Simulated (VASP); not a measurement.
TiS, 2 atoms in the cell. The structure is hexagonal, space group P-6m2 (No. 187). Conventional cell: a = 3.245 Å, b = 3.245 Å, c = 3.195 Å, α = 90.00°, β = 90.00°, γ = 120.00°. Ti (site symmetry -6m2) has 6 S at 2.46 Å as nearest neighbours. S (site symmetry -6m2) has 6 Ti at 2.46 Å as nearest neighbours. The cell comes from a database or a generator and needn't be the stable form of this composition. The cell isn't the ideal one: volume scaled by 0.98.

- Program: VASP 6.6.1
- Task: single point
- Functional: RPBE
- Potentials or basis: VASP PAW PBE potentials, release 64 (Ti_sv, S)
- Cutoff: 520 eV
- k mesh: 9 × 9 × 8
- Occupations: fermi-dirac, width 0.1 eV
- Spin: no spin polarisation
- Hubbard terms: Ti d U = 6.2 eV
- Dipole correction: no
- Further INCAR settings: ALGO = Fast; EDIFF = 1e-06; NBANDS = 16

Potentials or basis: VASP PAW PBE potentials, release 64 (Ti_sv, S).

The run is started by

```sh
$ cat potpaw_PBE.64/Ti_sv/POTCAR potpaw_PBE.64/S/POTCAR > POTCAR
$ mpirun -np 1 vasp_std > vasp.out
```

Hardware: 1 thread of Intel(R) Xeon(R) Platinum 8488C (Sapphire Rapids), with other jobs on the host.

Question: Estimate the wall time of this run.

Answer: Wall time 30 s on 1 thread of Intel(R) Xeon(R) Platinum 8488C (Sapphire Rapids), with other jobs on the host, peak memory 0.15 GiB. Counts: scf iterations 25, k points 60.
